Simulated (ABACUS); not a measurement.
# Nb (Im-3m) in ABACUS: a series of runs, part 2 of 2

ABACUS 3.10.1.

## Step 4: Single point, rSCAN

File run_abacus.py:

```python
"""ABACUS run from a structure file: ASE reads it, the script writes STRU, KPT and INPUT."""
import re
import subprocess
from ase.io import read
from ase.units import Bohr

atoms = read("Nb.cif")
atoms = atoms[(-atoms.numbers).argsort(kind="stable")]  # ABACUS lists atoms element by element
pseudo = {'Nb': 'Nb_ONCV_PBE-1.2.upf'}
orbital = {}
magmoms = None
kmesh = [7, 7, 7]
params = {
    'suffix': 'Nb',
    'calculation': 'scf',
    'basis_type': 'pw',
    'pseudo_dir': './',
    'symmetry': 1,
    'dft_functional': 'MGGA_X_RSCAN+MGGA_C_RSCAN',
    'ecutwfc': 95,
    'pseudo_rcut': 10,
    'nspin': 1,
    'nbands': 17,
    'ks_solver': 'dav',
    'smearing_method': 'fd',
    'smearing_sigma': 0.00367493,
    'scf_thr': 1e-08,
    'scf_nmax': 100,
    'mixing_type': 'broyden',
    'mixing_beta': 0.7,
    'cal_force': 1,
    'cal_stress': 1,
    'mixing_tau': 1,
    'out_chg': 1,
    'kpar': 4,
}

symbols = atoms.get_chemical_symbols()
elements = list(dict.fromkeys(symbols))
lines = ["ATOMIC_SPECIES"] + [f"{e} {atoms.get_masses()[symbols.index(e)]:.4f} {pseudo[e]}" for e in elements]
if orbital:
    lines += ["", "NUMERICAL_ORBITAL"] + [orbital[e] for e in elements]
lines += ["", "LATTICE_CONSTANT", f"{1 / Bohr:.10f}", "", "LATTICE_VECTORS"]
lines += [" ".join(f"{x:.10f}" for x in v) for v in atoms.cell]
lines += ["", "ATOMIC_POSITIONS", "Direct"]
for e in elements:
    lines += ["", e, "0.0", str(symbols.count(e))]
    for i, p in enumerate(atoms.get_scaled_positions(wrap=False)):
        if symbols[i] == e:
            mag = "" if magmoms is None else " mag " + " ".join(str(x) for x in (magmoms[i] if isinstance(magmoms[i], list) else [magmoms[i]]))
            lines.append(" ".join(f"{x:.10f}" for x in p) + " 1 1 1" + mag)
open("STRU", "w").write("\n".join(lines) + "\n")
open("KPT", "w").write("K_POINTS\n0\nGamma\n%d %d %d 0 0 0\n" % tuple(kmesh))
open("INPUT", "w").write("INPUT_PARAMETERS\n" + "".join(f"{k:<20s}{v}\n" for k, v in params.items()))

done = subprocess.run(['mpirun', '-np', '4', 'abacus'])
if done.returncode:
    raise SystemExit(done.returncode)
log = open("OUT.Nb/running_scf.log").read()
print("final energy (eV):", re.findall(r"FINAL_ETOT_IS (\S+)", log))
```

File Nb.cif:

```cif
data_Nb
_cell_length_a 2.88204594
_cell_length_b 2.88204594
_cell_length_c 2.88204594
_cell_angle_alpha 109.47122063
_cell_angle_beta 109.47122063
_cell_angle_gamma 109.47122063
_space_group_name_H-M_alt 'P1'
_space_group_name_Hall 'P 1'
_space_group_IT_number 1
loop_
_space_group_symop_operation_xyz
'x,y,z'
loop_
_atom_site_label
_atom_site_type_symbol
_atom_site_symmetry_multiplicity
_atom_site_Wyckoff_symbol
_atom_site_fract_x
_atom_site_fract_y
_atom_site_fract_z
_atom_site_occupancy
Nb1 Nb 1 a 0.0000000000 0.0000000000 0.0000000000 1
```

Potentials or basis: SG15 ONCV 1.2 PBE, plane waves.

Run with:

```
> OMP_NUM_THREADS=1 python run_abacus.py > log
```

running log:

```text
ABACUS v3.10.1

               Atomic-orbital Based Ab-initio Computation at UStc

 ------------------------------------------------------------------------------------

 READING GENERAL INFORMATION
                           global_out_dir = OUT.Nb/
                           global_in_card = INPUT
                               pseudo_dir = ./
                              orbital_dir =
                                    DSIZE = 4
                                    GSIZE = 1

 READING UNITCELL INFORMATION
                                    ntype = 1
                  lattice constant (Bohr) = 1.88973
              lattice constant (Angstrom) = 1

 READING ATOM TYPE 1
                               atom label = Nb
[... 285 lines left out ...]

 STATE ENERGY(eV) AND OCCUPATIONS    NSPIN == 1
 1/5 kpoint (Cartesian) = 0.0000 0.0000 0.0000 (1961 pws)
       1       -39.0722     0.00583090
       2       -13.5219     0.00583090
       3       -13.5219     0.00583090
       4       -13.5219     0.00583090
       5        11.1610     0.00583090
       6        17.8557    9.61068e-08
[... 9 lines left out ...]
      16        46.5900        0.00000
[... 64 lines left out ...]
       5        13.2781       0.139942
       6        16.8824       0.139912
[... 9 lines left out ...]
      16        43.5222        0.00000
      17        46.4318        0.00000

------------------------------------------------------------------------------------------
 TOTAL-FORCE (eV/Angstrom)
------------------------------------------------------------------------------------------
                       Nb1         0.0000000000         0.0000000000         0.0000000000
------------------------------------------------------------------------------------------

----------------------------------------------------------------
 TOTAL-STRESS (KBAR)
----------------------------------------------------------------
       -29.4849447927         0.0000000022         0.0000000038
         0.0000000022       -29.4849447903         0.0000000063
         0.0000000038         0.0000000063       -29.4849447849
----------------------------------------------------------------
 TOTAL-PRESSURE: -29.484945 KBAR

 --------------------------------------------
 !FINAL_ETOT_IS -1553.8299228557398237 eV
 --------------------------------------------
```

INPUT:

```text
INPUT_PARAMETERS
suffix              Nb
calculation         scf
basis_type          pw
pseudo_dir          ./
symmetry            1
dft_functional      MGGA_X_RSCAN+MGGA_C_RSCAN
ecutwfc             95
pseudo_rcut         10
nspin               1
nbands              17
ks_solver           dav
smearing_method     fd
smearing_sigma      0.00367493
scf_thr             1e-08
scf_nmax            100
mixing_type         broyden
mixing_beta         0.7
cal_force           1
cal_stress          1
mixing_tau          1
out_chg             1
kpar                4
```

What came out:

```
Free energy            : -1553.8299 eV
Pressure               : -2.9 GPa
Band gap on the k mesh : none (metal or under the smearing width)
```

Caveat: the k mesh is coarse (spacing up to 0.38 Å⁻¹), so the values aren't converged; the potentials were made for another functional, which shifts forces and pressure.

## Step 5: The runs side by side

| task | level | cell | k mesh | cutoff (eV) | max steps of the relaxation | force threshold | optimiser | stress threshold | mesh quality | gap on the mesh (eV) | pressure (GPa) |
| --- | --- | --- | --- | --- | --- | --- | --- | --- | --- | --- | --- |
| single point | BP86 | as given | 9 × 9 × 9 | 1116 | - | - | - | - | not flagged | none | -3.0 |
| relaxation of cell and atoms | BP86 | relaxed | 9 × 9 × 9 | 1116 | 60 | 0.005 eV/Å | cg | 1 kbar | not flagged | none | -0.1 |
| single point | rSCAN | as given | 7 × 7 × 7 | 1293 | - | - | - | - | coarse | none | -2.9 |

Alike in all rows: potentials or basis SG15 ONCV 1.2 PBE, plane waves; no spin polarisation; smearing fermi-dirac 0.05 eV.

Caveats: some runs use coarse meshes; the potentials were made for another functional, which shifts forces and pressure.

Absolute energies hang on the potentials; compare differences alone.
